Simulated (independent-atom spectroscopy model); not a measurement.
Simulated for a thin foil from relativistic binary-encounter-Bethe cross sections with tabulated yields, Coster-Kronig feeding and branching; no absorption or detector response. Only a fixed set of main lines is modelled (Kα, Kβ; from Sc Lℓ, Lη, Lα, Lβ1-4,6,15, Lγ1-3; from Gd Mα and Mβ, which are rough), and Siegbahn partners within 80 eV are merged at their weighted mean. Lines under 0.5 % are left out. Conditions: 300 keV beam, spectrum up to 20 keV.

Problem. Which composition gives this spectrum?

| energy (keV) | relative intensity |
| --- | --- |
| 2.050 | 84.2 |
| 2.127 | 39.2 |
| 3.335 | 3.8 |
| 3.606 | 1.3 |
| 3.768 | 100.0 |
| 4.029 | 45.2 |
| 4.101 | 18.6 |
| 4.173 | 0.79 |
| 4.302 | 13.3 |
| 4.572 | 6.1 |
| 4.829 | 3.9 |
| 8.266 | 2.9 |
| 9.362 | 5.9 |
| 9.443 | 51.8 |
| 9.975 | 0.57 |
| 10.840 | 0.70 |
| 10.854 | 2.8 |
| 11.071 | 21.3 |
| 11.235 | 3.2 |
| 11.248 | 10.6 |
| 12.942 | 4.2 |
| 13.273 | 0.69 |
| 13.361 | 0.88 |

In this model the signal per atom, relative to the largest, is 1.00 for the peak at 2.050, 0.594 for the peak at 3.768.

A. Te₄Pt₃
B. Te₃Pt₂
C. Te₂Pt
D. TePt

Solution. C. Assignments: 2.050 Pt Mα1,2, 2.127 Pt Mβ, 3.335 Te Lℓ, 3.606 Te Lη, 3.768 Te Lα1,2, 4.029 Te Lβ1, 4.101 Te Lβ3,4, 4.173 Te Lβ6, 4.302 Te Lβ2,15, 4.572 Te Lγ1, 4.829 Te Lγ2,3, 8.266 Pt Lℓ, 9.362 Pt Lα2, 9.443 Pt Lα1, 9.975 Pt Lη, 10.840 Pt Lβ6, 10.854 Pt Lβ4, 11.071 Pt Lβ1, 11.235 Pt Lβ3, 11.248 Pt Lβ2,15, 12.942 Pt Lγ1, 13.273 Pt Lγ2, 13.361 Pt Lγ3. Intensity over signal per atom gives Pt 84.2/1.00 ≈ 84, Te 100.0/0.594 ≈ 170, in the ratio 1 : 2.
